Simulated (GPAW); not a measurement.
Au:

```
CELL_PARAMETERS angstrom
-1.65727 1.65727 1.65727
1.65727 -1.65727 1.65727
1.65727 1.65727 -1.65727
ATOMIC_POSITIONS crystal
Au 0.00000 0.00000 0.00000
```

This isn't the form of Au at room conditions, which is fcc.

```yaml
Program: GPAW 26.7.0
Task: relaxation of cell and atoms
Functional: PBEsol
Potentials_or_basis: PAW data sets generated in the run's folder for this functional
Cutoff: 600 eV
Basis: pw
k_mesh: 11 × 11 × 11
Occupations: fermi-dirac, width 0.05 eV
Spin: no spin polarisation
```

At the start: pressure -6.8 GPa; volume 18.21 Å³/atom.

How do energy, volume and symmetry change on relaxing?

Over 4 steps the energy falls by 18.4 meV/atom and the volume is 17.38 Å³/atom (-4.6 %); space group Im-3m (No. 229, to 0.05 Å).

The path:
| step | energy change (eV) | largest force (eV/Å) | pressure (GPa) | volume (Å³) |
| --- | --- | --- | --- | --- |
| 1 | 0.0000 | 0.0000 | -6.76 | 18.21 |
| 2 | -0.0167 | 0.0000 | -2.21 | 17.62 |
| 3 | -0.0184 | 0.0000 | 0.23 | 17.35 |
| 4 | -0.0184 | 0.0000 | -0.01 | 17.38 |

Final structure:
```xyz
1
Lattice="-1.6316 1.6316 1.6316 1.6316 -1.6316 1.6316 1.6316 1.6316 -1.6316" Properties=species:S:1:pos:R:3 pbc="T T T"
Au    0.0000    0.0000    0.0000
```

Caveat: with this Au data set, volumes or pressures lay over 1.5 % or 2 GPa off other programs in two to four cells of ten; the real-space grid changes only in steps as the cell moves.

The PBEsol cell relaxation behind this took 40 s of wall time on one thread of Arm Neoverse V1. The host was shared with other jobs, which can slow a run.
